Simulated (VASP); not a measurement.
# TiO (P-62m) in VASP: notebook

One crystal, TiO, is run at these levels: PBE, PBEsol; tasks: equation of state.

Program: VASP 6.6.1. These are calculated values, not measurements. Logs are shortened: lines on timing, memory, paths and dates and some standing lists are left out, and cuts for length are marked.

## (1) The structure

Symmetry: P-62m, No. 189, hexagonal system. The conventional cell has a = 4.989 Å, b = 4.989 Å, c = 2.873 Å, α = 90.00°, β = 90.00°, γ = 120.00°. Ti (site symmetry -62m) has 3 O at 1.97 Å as nearest neighbours. Around Ti (site symmetry -6) lie 6 O at 2.10 Å. O (site symmetry m2m) is surrounded by 5 Ti at 1.97 to 2.10 Å.

The cell comes from a database or a generator and needn't be the stable form of this composition.

## (2) Equation of state, PBE, 9.70 Å³/atom (volume scaled by 0.94)

File INCAR:

```
SYSTEM = TiO
  ALGO = Normal
  EDIFF = 1E-7
  ENCUT = 520
  GGA = PE
  ISIF = 2
  ISMEAR = -1
  LASPH = .TRUE.
  LCHARG = .FALSE.
  LREAL = .FALSE.
  LWAVE = .FALSE.
  NBANDS = 36
  NELM = 60
  PREC = Accurate
  SIGMA = 0.05
```

File KPOINTS:

```
k-points
0
G
  6 6 9
  0 0 0
```

File POSCAR:

```
TiO
1.0
    4.8872410766      0.0000000000      0.0000000000
   -2.4436205383      4.2324749268      0.0000000000
    0.0000000000      0.0000000000      2.8146579318
Ti O
3 3
Direct
    0.0000000000      0.0000000000      0.0000000000
    0.3333333333      0.6666666667      0.5000000000
    0.6666666667      0.3333333333      0.5000000000
    0.0000000000      0.3944407600      0.0000000000
    0.3944407600      0.0000000000      0.0000000000
    0.6055592400      0.6055592400      0.0000000000
```

Potentials or basis: VASP PAW PBE potentials, release 64 (Ti_sv, O).

Started as:

```
$ cat potpaw_PBE.64/Ti_sv/POTCAR potpaw_PBE.64/O/POTCAR > POTCAR
$ mpirun -np 1 vasp_std > vasp.out
```

OUTCAR:

```text
SYSTEM = TiO
   EDIFF = 1E-7
   ENCUT = 520
   GGA = PE
   ISIF = 2
   ISMEAR = -1
   LASPH = .TRUE.
   LREAL = .FALSE.
   NELM = 60
   PREC = Accurate

 ion  position               nearest neighbor table
   1  0.000  0.000  0.000-   5 1.93   4 1.93   6 1.93
   2  0.333  0.667  0.500-   5 2.06   5 2.06   4 2.06   4 2.06   6 2.06   6 2.06   3 2.82   3 2.82
                             3 2.82
   3  0.667  0.333  0.500-   4 2.06   4 2.06   5 2.06   5 2.06   6 2.06   6 2.06   2 2.82   2 2.82
                             2 2.82
   4  0.000  0.394  0.000-   1 1.93   3 2.06   3 2.06   2 2.06   2 2.06
   5  0.394  0.000  0.000-   1 1.93   2 2.06   2 2.06   3 2.06   3 2.06
   6  0.606  0.606  0.000-   1 1.93   2 2.06   2 2.06   3 2.06   3 2.06

  LATTYP: Found a hexagonal cell.
 ALAT       =     4.8872410766
 C/A-ratio  =     0.5759196012

  Lattice vectors:

 A1 = (   4.8872410766,   0.0000000000,   0.0000000000)
 A2 = (  -2.4436205383,   4.2324749268,   0.0000000000)
 A3 = (   0.0000000000,   0.0000000000,   2.8146579318)

Analysis of symmetry for initial positions (statically):
=====================================================================
 Subroutine PRICEL returns:
 Original cell was already a primitive cell.

 Routine SETGRP: Setting up the symmetry group for a
 hexagonal supercell.

 Subroutine GETGRP returns: Found 12 space group operations
 (whereof 12 operations were pure point group operations)
 out of a pool of 24 trial point group operations.

The static configuration has the point symmetry D_3h.

Analysis of symmetry for dynamics (positions and initial velocities):
=====================================================================
 Subroutine PRICEL returns:
 Original cell was already a primitive cell.

 Routine SETGRP: Setting up the symmetry group for a
 hexagonal supercell.

 Subroutine GETGRP returns: Found 12 space group operations
 (whereof 12 operations were pure point group operations)
 out of a pool of 24 trial point group operations.

The dynamic configuration has the point symmetry D_3h.

 Subroutine INISYM returns: Found 12 space group operations
 (whereof 12 operations are pure point group operations),
 and found     1 'primitive' translations

----------------------------------------------------------------------------------------

                                     Primitive cell

  volume of cell :      58.2216

  direct lattice vectors                    reciprocal lattice vectors
     4.887241077  0.000000000  0.000000000     0.204614420  0.118134191  0.000000000
    -2.443620538  4.232474927  0.000000000     0.000000000  0.236268381  0.000000000
     0.000000000  0.000000000  2.814657932     0.000000000  0.000000000  0.355282960

  length of vectors
     4.887241077  4.887241077  2.814657932     0.236268381  0.236268381  0.355282960

  position of ions in fractional coordinates (direct lattice)
     0.000000000  0.000000000  0.000000000
     0.333333333  0.666666667  0.500000000
     0.666666667  0.333333333  0.500000000
     0.000000000  0.394440760  0.000000000
     0.394440760  0.000000000  0.000000000
     0.605559240  0.605559240  0.000000000

  ion indices of the primitive-cell ions
   primitive index   ion index
                 1           1
                 2           2
                 3           3
                 4           4
                 5           5
                 6           6

----------------------------------------------------------------------------------------

 KPOINTS: k-points

Automatic generation of k-mesh.
 Grid dimensions read from file:
 generate k-points for:    6    6    9

 Generating k-lattice:

  Cartesian coordinates                     Fractional coordinates (reciprocal lattice)
     0.034102403  0.019689032  0.000000000     0.166666667  0.000000000  0.000000000
     0.000000000  0.039378064  0.000000000     0.000000000  0.166666667  0.000000000
     0.000000000  0.000000000  0.039475884     0.000000000  0.000000000  0.111111111

  Length of vectors
     0.039378064  0.039378064  0.039475884

  Shift w.r.t. Gamma in fractional coordinates (k-lattice)
     0.000000000  0.000000000  0.000000000

 Subroutine IBZKPT returns following result:
 ===========================================

 Found     35 irreducible k-points:

 Following reciprocal coordinates:
            Coordinates               Weight
  0.000000  0.000000  0.000000      1.000000
  0.166667 -0.000000  0.000000      6.000000
  0.333333 -0.000000  0.000000      6.000000
  0.500000 -0.000000  0.000000      3.000000
  0.166667  0.166667  0.000000      6.000000
  0.333333  0.166667  0.000000     12.000000
[... 27 lines left out ...]
  0.333333  0.166667  0.444444     24.000000
  0.333333  0.333333  0.444444      4.000000
   k-points           NKPTS =     35   k-points in BZ     NKDIM =     35   number of bands    NBANDS=     36
   number of dos      NEDOS =    301   number of ions     NIONS =      6
   total plane-waves  NPLWV =  31104
   dimension x,y,z NGX =    36 NGY =   36 NGZ =   24
   dimension x,y,z NGXF=    72 NGYF=   72 NGZF=   48
   ions per type =               3   3
   NGX,Y,Z   is equivalent  to a cutoff of  12.25, 12.25, 14.18 a.u.
   NGXF,Y,Z  is equivalent  to a cutoff of  24.49, 24.49, 28.35 a.u.
 SYSTEM =  TiO
   PREC   = accura    normal or accurate (medium, high low for compatibility)
   ISTART =      0    job   : 0-new  1-cont  2-samecut
   ICHARG =      2    charge: 1-file 2-atom 10-const
   ISPIN  =      1    spin polarized calculation?
   LNONCOLLINEAR =      F non collinear calculations
   LSORBIT =      F    spin-orbit coupling
   LASPH  =      T    aspherical Exc in radial PAW
   ENCUT  =  520.0 eV  38.22 Ry    6.18 a.u.   9.09  9.09  5.23*2*pi/ulx,y,z
   NELM   =     60;   NELMIN=  2; NELMDL= -5     # of ELM steps
   EDIFF  = 0.1E-06   stopping-criterion for ELM
   LREAL  =      F    real-space projection
   EDIFFG = 0.1E-05   stopping-criterion for IOM
   NSW    =      0    number of steps for IOM
   IBRION =     -1    ionic relax: 0-MD 1-quasi-New 2-CG
   NFREE  =      0    steps in history (QN), initial steepest desc. (CG)
   ISIF   =      2    stress and relaxation
   ISYM   =      2    0-nonsym 1-usesym 2-fastsym
   POTIM  = 0.5000    time-step for ionic-motion
   TEBEG  =    0.0;   TEEND  =   0.0 temperature during run
   PSTRESS=    0.0 pullay stress
   NELECT =      54.0000    total number of electrons
   NUPDOWN=      -1.0000    fix difference up-down
   EMIN   =  10.00;   EMAX   =-10.00  energy-range for DOS
   EFERMI =   0.00;   METHOD = LEGACY
   ISMEAR =    -1;   SIGMA  =   0.05  broadening in eV -4-tet -1-fermi 0-gaus
   EFERMI_NEDOS =   21; number of points for ismear=-14 and -15
   IALGO  =     38    algorithm
   IMIX   =      4    mixing-type and parameters
     AMIX     =   0.40;   BMIX     =  1.00
     AMIX_MAG =   1.60;   BMIX_MAG =  1.00
  volume/ion in A,a.u.               =       9.70        65.48
  Fermi-wavevector in a.u.,A,eV,Ry     =   1.596534  3.017012 34.680171  2.548921
  Thomas-Fermi vector in A             =   2.694282
   LORBIT       =      0    0 simple, 1 ext, 2 COOP (PROOUT), +10 PAW based schemes
   GGA     = PE    functional components
   LHFCALC =     F    Hartree Fock is set to
   AEXX    =    0.0000 exact exchange contribution
   IVDW    =     0    specifies the selected vdW correction
   LEPSILON=     F    determine dielectric tensor
   LRPA    =     F    only Hartree local field effects (RPA)
 non-spin polarized calculation
  energy-cutoff  :      520.00
  volume of cell :       58.22
 maximum number of plane-waves:      1581
   NGX = 19   NGY = 19   NGZ = 11

 number of electron      53.9999980 magnetization

 Free energy of the ion-electron system (eV)
  ---------------------------------------------------
  ext. energy  EPLUGINS =         0.00000000
  ---------------------------------------------------
  free energy    TOTEN  =       -53.53256073 eV

  energy without entropy =      -53.52796909  energy(sigma->0) =      -53.53026491

 E-fermi :  11.5781     XC(G=0): -12.8115

 val. band max:       11.5308534914   @ k =   0.1667  -0.0000   0.1111
 cond. band min:      11.6176829279   @ k =   0.1667  -0.0000   0.0000
 fundamental gap:      0.0868294365
 Fermi energy:        11.5781321784

 k-point     1 :       0.0000    0.0000    0.0000
  band No.  band energies     occupation
      1     -46.7248      2.00000
      2     -46.6207      2.00000
      3     -46.1347      2.00000
      4     -23.2638      2.00000
      5     -23.2638      2.00000
      6     -22.9110      2.00000
[... 28 lines left out ...]
     35      13.4374      0.00000
     36      13.8134      0.00000

 k-point     2 :       0.1667   -0.0000    0.0000
  band No.  band energies     occupation
      1     -46.7182      2.00000
      2     -46.6267      2.00000
      3     -46.1353      2.00000
      4     -23.2908      2.00000
      5     -23.2604      2.00000
      6     -22.8759      2.00000
[... 28 lines left out ...]
     35      13.5190      0.00000
     36      14.1927      0.00000

 k-point     3 :       0.3333   -0.0000    0.0000
  band No.  band energies     occupation
      1     -46.7016      2.00000
      2     -46.6423      2.00000
      3     -46.1366      2.00000
      4     -23.3357      2.00000
      5     -23.2124      2.00000
      6     -22.8877      2.00000
[... 28 lines left out ...]
     35      13.7166      0.00000
     36      13.9185      0.00000

 k-point     4 :       0.5000   -0.0000    0.0000
  band No.  band energies     occupation
      1     -46.6884      2.00000
      2     -46.6550      2.00000
      3     -46.1373      2.00000
      4     -23.3552      2.00000
      5     -23.1422      2.00000
      6     -22.9757      2.00000
[... 28 lines left out ...]
     35      13.7989      0.00000
     36      13.8964      0.00000

 k-point     5 :       0.1667    0.1667    0.0000
  band No.  band energies     occupation
      1     -46.7065      2.00000
      2     -46.6377      2.00000
      3     -46.1363      2.00000
      4     -23.3094      2.00000
      5     -23.2483      2.00000
      6     -22.8739      2.00000
[... 1084 lines left out ...]
 k-point    33 :       0.1667    0.1667    0.4444
  band No.  band energies     occupation
      1     -46.6332      2.00000
      2     -46.5707      2.00000
      3     -46.0817      2.00000
      4     -23.5756      2.00000
      5     -23.3638      2.00000
      6     -23.1046      2.00000
[... 28 lines left out ...]
     35      14.2266      0.00000
     36      14.3224      0.00000

 k-point    34 :       0.3333    0.1667    0.4444
  band No.  band energies     occupation
      1     -46.6176      2.00000
      2     -46.5864      2.00000
      3     -46.0816      2.00000
      4     -23.5419      2.00000
      5     -23.4196      2.00000
      6     -23.1243      2.00000
[... 28 lines left out ...]
     35      13.9403      0.00000
     36      14.6414      0.00000

 k-point    35 :       0.3333    0.3333    0.4444
  band No.  band energies     occupation
      1     -46.6020      2.00000
      2     -46.6020      2.00000
      3     -46.0816      2.00000
      4     -23.4855      2.00000
      5     -23.4855      2.00000
      6     -23.1393      2.00000
[... 28 lines left out ...]
     35      13.7204      0.00000
     36      14.8873      0.00000

------------------------ aborting loop because EDIFF is reached ----------------------------------------

  FORCE on cell =-STRESS in cart. coord.  units (eV):
  Direction    XX          YY          ZZ          XY          YZ          ZX
  --------------------------------------------------------------------------------------
  -------------------------------------------------------------------------------------
  Total        7.3449143      7.3449143      6.7302000      0.0000000      0.0000000      0.0000000
  in kB      202.1219756    202.1219757    185.2058820      0.0000000      0.0000000      0.0000000
  external PRESSURE =     196.4832778 kB  Pullay stress =       0.0000000 kB

 VOLUME and BASIS-vectors are now :
 -----------------------------------------------------------------------------
  energy-cutoff  :      520.00
  volume of cell :       58.22
      direct lattice vectors                 reciprocal lattice vectors
     4.887241077  0.000000000  0.000000000     0.204614420  0.118134191  0.000000000
    -2.443620538  4.232474927  0.000000000     0.000000000  0.236268381  0.000000000
     0.000000000  0.000000000  2.814657932     0.000000000  0.000000000  0.355282960

 POSITION                                       TOTAL-FORCE (eV/Angst)
 -----------------------------------------------------------------------------------
      0.00000      0.00000      0.00000         0.000000     -0.000000     -0.000000
     -0.00000      2.82165      1.40733         0.000000     -0.000000     -0.000000
      2.44362      1.41082      1.40733         0.000000     -0.000000     -0.000000
     -0.96386      1.66946      0.00000        -0.102435      0.177423     -0.000000
      1.92773      0.00000      0.00000         0.204870     -0.000000      0.000000
      1.47976      2.56301      0.00000        -0.102435     -0.177423      0.000000
 -----------------------------------------------------------------------------------
    total drift:                               -0.000001     -0.000001     -0.000001

  FREE ENERGIE OF THE ION-ELECTRON SYSTEM (eV)
  ---------------------------------------------------
  free  energy   TOTEN  =       -53.5325607316 eV

  energy  without entropy=      -53.5279690896  energy(sigma->0) =      -53.53026491
```

Wall time 63 s (1 thread of Intel Xeon Platinum 8488C (Sapphire Rapids), shared host); peak memory 0.2 GiB.

What came out:

```
Free energy            : -53.5326 eV
Pressure               : 19.6 GPa
Largest force          : 0.205 eV/Å
Band gap on the k mesh : none (metal or under the smearing width)
```

Caveat: semilocal functionals often make such compounds metallic where correlation or magnetic order opens a gap, which also shifts bond lengths.

## (3) Equation of state, PBE, 9.91 Å³/atom (volume scaled by 0.96)

File INCAR:

```
PREC = Accurate
ENCUT = 520
EDIFF = 1E-7
ISMEAR = -1
SIGMA = 0.05
LREAL = F
LASPH = T
NELM = 80
ALGO = Normal
ISIF = 2
LWAVE = F
LCHARG = F
GGA = PE
NBANDS = 36
```

File KPOINTS:

```
regular mesh
0
Gamma
  6 6 9
```

POSCAR: that of step 2 with these lines changed.

```diff
@@ -2,5 +2,5 @@
 1.0
-    4.8872410766      0.0000000000      0.0000000000
-   -2.4436205383      4.2324749268      0.0000000000
-    0.0000000000      0.0000000000      2.8146579318
+    4.9216594013      0.0000000000      0.0000000000
+   -2.4608297006      4.2622820703      0.0000000000
+    0.0000000000      0.0000000000      2.8344801196
 Ti O
```

Potentials or basis: VASP PAW PBE potentials, release 64 (Ti_sv, O).

Started as:

```
$ cat potpaw_PBE.64/Ti_sv/POTCAR potpaw_PBE.64/O/POTCAR > POTCAR
$ mpirun -np 1 vasp_std > vasp.out
```

Run time: 89 s. Hardware: 1 thread of Intel Xeon Platinum 8488C (Sapphire Rapids), shared host; peak memory 0.21 GiB.

Results (log left out):

* Free energy: -53.6624 eV
* Pressure: 13.6 GPa
* Largest force: 0.131 eV/Å
* Band gap on the k mesh: none (metal or under the smearing width)

Caveat: semilocal functionals often make such compounds metallic where correlation or magnetic order opens a gap, which also shifts bond lengths.

## (4) Equation of state, PBE, 10.12 Å³/atom (volume scaled by 0.98)

File INCAR:

```
PREC = Accurate ; ENCUT = 520
EDIFF = 1E-7 ; ISMEAR = -1
SIGMA = 0.05 ; LREAL = F
LASPH = T ; NELM = 60
ALGO = Normal ; ISIF = 2
LWAVE = F ; LCHARG = F
GGA = PE ; NBANDS = 36
```

File KPOINTS:

```
Automatic mesh
0
Gamma
  6 6 9
```

POSCAR: that of step 3 with these lines changed.

```diff
@@ -2,5 +2,5 @@
 1.0
-    4.9216594013      0.0000000000      0.0000000000
-   -2.4608297006      4.2622820703      0.0000000000
-    0.0000000000      0.0000000000      2.8344801196
+    4.9556029525      0.0000000000      0.0000000000
+   -2.4778014763      4.2916780480      0.0000000000
+    0.0000000000      0.0000000000      2.8540288761
 Ti O
```

Started as:

```
$ cat potpaw_PBE.64/Ti_sv/POTCAR potpaw_PBE.64/O/POTCAR > POTCAR
$ mpirun -np 1 vasp_std > vasp.out
```

Run time: 96 s. Hardware: 1 thread of Intel Xeon Platinum 8488C (Sapphire Rapids), shared host; peak memory 0.21 GiB.

Results (log left out):

| Property | Result |
| --- | --- |
| Free energy | -53.7477 eV |
| Pressure | 8.1 GPa |
| Largest force | 0.062 eV/Å |
| Band gap on the k mesh | none (metal or under the smearing width) |

Caveat: semilocal functionals often make such compounds metallic where correlation or magnetic order opens a gap, which also shifts bond lengths.

## (5) Equation of state, PBE, 10.53 Å³/atom (volume scaled by 1.02)

File INCAR:

```
PREC = Accurate ; ENCUT = 520
EDIFF = 1E-7 ; ISMEAR = -1
SIGMA = 0.05 ; LREAL = False
LASPH = True ; NELM = 100
ALGO = Normal ; ISIF = 2
LWAVE = False ; LCHARG = False
GGA = PE ; NBANDS = 36
```

KPOINTS is that of step 4.

POSCAR: that of step 4 with these lines changed.

```diff
@@ -2,5 +2,5 @@
 1.0
-    4.9556029525      0.0000000000      0.0000000000
-   -2.4778014763      4.2916780480      0.0000000000
-    0.0000000000      0.0000000000      2.8540288761
+    5.0221290513      0.0000000000      0.0000000000
+   -2.5110645256      4.3492913395      0.0000000000
+    0.0000000000      0.0000000000      2.8923425604
 Ti O
```

Started as:

```
$ cat potpaw_PBE.64/Ti_sv/POTCAR potpaw_PBE.64/O/POTCAR > POTCAR
$ mpirun -np 1 vasp_std > vasp.out
```

It took 99 s on 1 thread of Intel Xeon Platinum 8488C (Sapphire Rapids), shared host; peak memory 0.21 GiB.

Results (log left out):

| Quantity | Value |
| --- | --- |
| Free energy | -53.8021 eV |
| Pressure | -1.2 GPa |
| Largest force | 0.063 eV/Å |
| Band gap on the k mesh | none (metal or under the smearing width) |

Caveat: semilocal functionals often make such compounds metallic where correlation or magnetic order opens a gap, which also shifts bond lengths.

## (6) Equation of state, PBE, 10.74 Å³/atom (volume scaled by 1.04)

File INCAR:

```
ALGO = Normal
EDIFF = 1E-7
ENCUT = 520
GGA = PE
ISIF = 2
ISMEAR = -1
LASPH = T
LCHARG = F
LREAL = F
LWAVE = F
NBANDS = 36
NELM = 80
PREC = Accurate
SIGMA = 0.05
```

File KPOINTS:

```
k-points
0
Gamma
  6 6 9
```

POSCAR: that of step 5 with these lines changed.

```diff
@@ -2,5 +2,5 @@
 1.0
-    5.0221290513      0.0000000000      0.0000000000
-   -2.5110645256      4.3492913395      0.0000000000
-    0.0000000000      0.0000000000      2.8923425604
+    5.0547411927      0.0000000000      0.0000000000
+   -2.5273705963      4.3775342825      0.0000000000
+    0.0000000000      0.0000000000      2.9111245319
 Ti O
```

Potentials or basis: VASP PAW PBE potentials, release 64 (Ti_sv, O).

Started as:

```
$ cat potpaw_PBE.64/Ti_sv/POTCAR potpaw_PBE.64/O/POTCAR > POTCAR
$ mpirun -np 1 vasp_std > vasp.out
```

It took 1.7 min on 1 thread of Intel Xeon Platinum 8488C (Sapphire Rapids), shared host; peak memory 0.22 GiB.

The run converged. Its results:

```yaml
Free_energy: -53.7789 eV
Pressure: -5.2 GPa
Largest_force: 0.119 eV/Å
Band_gap_on_the_k_mesh: none (metal or under the smearing width)
```

Caveat: semilocal functionals often make such compounds metallic where correlation or magnetic order opens a gap, which also shifts bond lengths.

[end of part 1 of 2]
